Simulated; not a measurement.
**Field gradients of Na2S with fluorine replacing S from run to run**

Cell of run 1: a supercell of Na2S (antifluorite type, Fm-3m) built from an entry of the Crystallography Open Database (COD), with all atoms left at the host's positions.

Space group Fm-3m (No. 225); a = 13.0940 Å.

| site | Wyckoff | site symmetry | x | y | z |
| --- | --- | --- | --- | --- | --- |
| Na1 | 32f | .3m | 0.1250 | 0.1250 | 0.1250 |
| Na4 | 32f | .3m | 0.6250 | 0.3750 | 0.3750 |
| F | 4a | m-3m | 0.0000 | 0.0000 | 0.0000 |
| S18 | 24d | m.mm | 0.2500 | 0.2500 | 0.0000 |
| S24 | 4b | m-3m | 0.5000 | 0.5000 | 0.5000 |

One atom of each set is listed; the run and its k-mesh use a cell of 24 atoms with edges of 9.26, 9.26, 9.26 Å.

Relaxed positions (PBE, cell held):

Na1 (0.1246, 0.1246, 0.1246)
Na4 (0.6243, 0.3757, 0.3757)
F (0.0000, 0.0000, 0.0000)
S18 (0.2500, 0.2500, 0.0000)
S24 (0.5000, 0.5000, 0.5000)

All runs are DFT with the program (plane waves and PAW, scalar-relativistic unless spin–orbit coupling is named, Γ-centred meshes, Fermi–Dirac smearing where given) in this cell. Start moments of run 1 as typed (μB): 1 on each F, none on the rest.

Run 1: PBE, with a start moment, atoms at the host's positions; 420 eV, 3×3×3 k-points, smearing 0.01 eV.
Run 2: PBE, with a start moment, atoms relaxed; 420 eV, 3×3×3 k-points, smearing 0.01 eV.
Run 3: r2SCAN, with a start moment, at the relaxed atoms; 500 eV, 3×3×3 k-points, smearing 0.01 eV.

(1) What does each run give, and what moves the gradients most?

Results:

(1) 

| run | Na1 V_zz (η) | S18 V_zz (η) |
| --- | --- | --- |
| 1 | 0.81 (0.00) | 1.54 (0.09) |
| 2 | 0.79 (0.00) | 1.60 (0.12) |
| 3 | 0.86 (0.00) | 1.47 (0.08) |

V_zz in 10²¹ V/m²; 2 of the 5 sets of like atoms are followed. Against run 1, the gradient tensors on these sites move by at most 0.19 in run 2 (S18), 0.16 in run 3 (S18). Taken one at a time, the positions of the atoms (as given or relaxed) move the tensors on these sites by up to 0.19 (largest principal value of the change, on S18), the functional (r2SCAN with its higher cutoff) by 0.13 (S18). Without a gap such differences can lie within the error of the k-mesh, so this order isn't firm. On S18 V_xx and V_yy change places between runs (or their axes turn by over 50°), so η hides a larger change. The defect's own atom has next to no gradient in any run.

The defect repeats with the cell of 24 atoms, so it feels its images: sites between two images don't show the values beside a lone defect, and zeros or small values of η there can come from the images' arrangement. The relaxation keeps the site symmetry m-3m of the start, so the impurity can't leave its site; a distortion that would localise the partly filled state isn't explored. In run 3 the program didn't check the stability of the electronic state in full, so a lower one may lie near. In runs 1, 2, 3 the start moments die out. In runs 1, 2, 3 the defect cell has no gap above 0.1 eV, so the values hang on the smearing and the k-mesh.

Time and hardware: 3 timed runs behind this (inputs of 24 atoms) took 1.8 to 3.7 min of wall time each, on one thread of Arm Neoverse V1. Launch command: `dft run input.yaml --threads 1 --pin off --max-ram 3072MiB --backend cpu --events-out ev --progress --plain --runs-dir out`. The machines were shared with other jobs. The program was a development build.
